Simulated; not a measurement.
# LiCl with Te replacing Cl: Gradients around a point defect

Defect: Te replacing Cl, cell charge -1, 54 atoms; a supercell of LiCl (rock salt type, Fm-3m) built from a computed structure from the Materials Project (it need not be an observed phase), with all atoms left at the host's positions.

Space group Fm-3m (No. 225); a = 15.2527 Å.

```
site  Wyckoff  site symmetry       x       y       z
 Li1      32f            .3m  0.3333  0.8333  0.8333
 Li2      24e           4m.m  0.5000  0.0000  0.8333
 Li6      48h           m.m2  0.8333  0.1667  0.0000
Li27       4a           m-3m  0.0000  0.5000  0.5000
  Te       4b           m-3m  0.5000  0.0000  0.0000
Cl29      48i           m.m2  0.6667  0.1667  0.0000
Cl32      32f            .3m  0.8333  0.1667  0.1667
Cl42      24e           4m.m  0.0000  0.5000  0.3333
```

One atom of each set is listed; the run and its k-mesh use a cell of 54 atoms with edges of 10.79, 10.79, 10.79 Å.

The numbers come from a DFT calculation (PBE, plane waves and PAW, scalar-relativistic, 420 eV cutoff, Γ-centred 2×2×2 k-points, Fermi–Dirac smearing 0.01 eV, cell charge -1).

V_zz is the principal component of the electric field gradient with the largest magnitude, η = (V_xx − V_yy)/V_zz and C_Q = eQV_zz/h.

Moments used: Q(7Li) = -40.10 mb; Q(35Cl) = -81.12 mb. A dash for C_Q marks nuclei without such a moment.

Task: List the sites by distance from the defect with their parameters.

Result: The run is not spin-polarised.

```
site  atoms alike  distance (Å)  V_zz (10²¹ V/m²)     η  C_Q (MHz)
  Te            1          0.00              0.00     –          –
 Li2            6          2.54             -0.14  0.00      0.135
Cl29           12          3.60             -1.81  0.01       3.56
 Li1            8          4.40            <0.005     –         ≈0
Cl42            6          5.08             -0.27  0.00      0.520
 Li6           12          5.68             0.015  0.66     -0.015
Cl32            8          6.23              0.42  0.00     -0.818
Li27            1          7.63              0.00     –          0
```

In the pure host every site is cubic and has no gradient, so all of these come from the defect and its images; values under about 0.05 can also be numerical noise.

The impurity has 6 Li at 2.54 Å.

The defect repeats with the cell of 54 atoms, so it feels its images. Li6, Cl32 and Li27 lie about as near to a second image as to the first, so V_zz and η there (zeros too) aren't those beside a lone defect. A uniform background compensates the cell's charge. Without spin–orbit coupling the gradients at and beside Te can be off by some per cent, at some sites by more. The neighbours have not yet relaxed around the defect (largest force 0.50 eV/Å), and relaxing can change the values around it severalfold.

The run behind this (54 atoms in its input) needed 70 s on one thread of Arm Neoverse V1. Command: `dft run input.yaml --threads 1 --pin off --max-ram 3072MiB --backend cpu --events-out ev --progress --plain --runs-dir out`. The machine was shared, so the time is rough. The program was a development build.
